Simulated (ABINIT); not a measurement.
A calculation with ABINIT 10.8.3 (patched build) of TbS (ASE script, structure typed inline):

The input run.py:

```python
import json, os
import numpy as np
from ase.units import GPa
from ase.calculators.abinit import Abinit, AbinitProfile
from ase import Atoms

atoms = Atoms(['Tb', 'S'],
              cell=[[0.0, 2.758, 2.758], [2.758, 0.0, 2.758], [2.758, 2.758, 0.0]],
              scaled_positions=[[0.0, 0.0, 0.0], [0.5, 0.5, 0.5]],
              pbc=True)
atoms.set_initial_magnetic_moments([6.0, 0.0])

profile = AbinitProfile(command='abinit', pp_paths=[os.path.abspath('pseudos')])
params = dict(
    pps='pawxml', xc='PBE',
    ecut=544.2277,
    pawecutdg=1088.4554,
    kptopt=1,
    ngkpt=[8, 8, 8],
    nshiftk=1,
    shiftk=[0.0, 0.0, 0.0],
    ixc=11,
    nband=21,
    occopt=3,
    tsmear=0.05,
    nstep=100,
    tolvrs=1e-09,
    prtwf=0,
    prtden=0,
)

atoms.calc = Abinit(profile=profile, directory='run', **params)
energy = atoms.get_potential_energy()
forces = atoms.get_forces()
stress = atoms.get_stress()
print(f'energy {energy:.6f} eV')
print('forces (eV/A)')
print(np.round(forces, 5))
print('stress (GPa, Voigt, tension positive)', np.round(stress / GPa, 4))
json.dump(dict(energy=energy, forces=forces.tolist(), stress=stress.tolist(), cell=atoms.cell.tolist(), frac=atoms.get_scaled_positions(wrap=False).tolist()), open('results.json', 'w'))
```

Potentials or basis: JTH PAW PBE v2.0.

The run is started by

```bash
$ python run.py
```

Problem. Write the same calculation in another form: native input, structure typed inline.

Solution. As run:

Contents of run.abi:

```
pp_dirpath "./"
pseudos "Tb.GGA_PBE-JTH.xml, S.GGA_PBE-JTH.xml"

acell 3.900401005 3.900401005 3.900401005 Angstrom
rprim
     0.0000000000     0.7071067812     0.7071067812
     0.7071067812     0.0000000000     0.7071067812
     0.7071067812     0.7071067812     0.0000000000
ntypat 2
znucl 65 16
natom 2
typat 1 2
xred
     0.0000000000     0.0000000000     0.0000000000
     0.5000000000     0.5000000000     0.5000000000

ecut 20.0
pawecutdg 40.0

kptopt 1
ngkpt 8 8 8
nshiftk 1
shiftk 0.0 0.0 0.0

ixc 11

nband 21
occopt 3
tsmear 0.05 eV

nsppol 2
spinat
     0.0000000000     0.0000000000     6.0000000000
     0.0000000000     0.0000000000     0.0000000000

nstep 100
tolvrs 1.0e-9

iomode 3
prtwf 0
prteig 0
prtebands 0
enunit 2
prtden 1
prtvha 1
prtvclmb 1
prtpot 1
```

Potentials or basis: JTH PAW PBE v2.0.

Command:

```bash
$ abinit run.abi > log 2>&1
```

Both were run:

|  | ASE script, structure typed inline | native input, structure typed inline |
| --- | --- | --- |
| Pressure | 4.6 GPa | 5.3 GPa |
| Band gap on the k mesh | none (metal or under the smearing width) | none (metal or under the smearing width) |
| Net moment | 0.20 μB per cell | 0.76 μB per cell |
| Site moments | Tb +0.25; S +0.00 μB | Tb +0.71; S -0.01 μB |
| Valence electrons inside the program's atomic spheres | Tb 16.66; S 3.67 | Tb 16.67; S 3.67 |

The two forms don't agree: their energies differ by 48 meV/atom, so a default or the state reached differs between them.

Caveat: the magnetic or orbital state may not be the lowest; spin-orbit coupling is left out, which moves the levels of the heavy elements; the moment fell far below its start of 6 μB, so a state of higher moment may lie lower in energy; without U or exact exchange the f levels are misplaced, which can close gaps and shift moments and volumes.

Run times: of two timed runs behind this (PBE single point; inputs of 2 atoms), the shorter needed 2.8 min of wall time and the longer 3.1 min, on one thread of Arm Neoverse V2. The hosts were shared with other jobs.
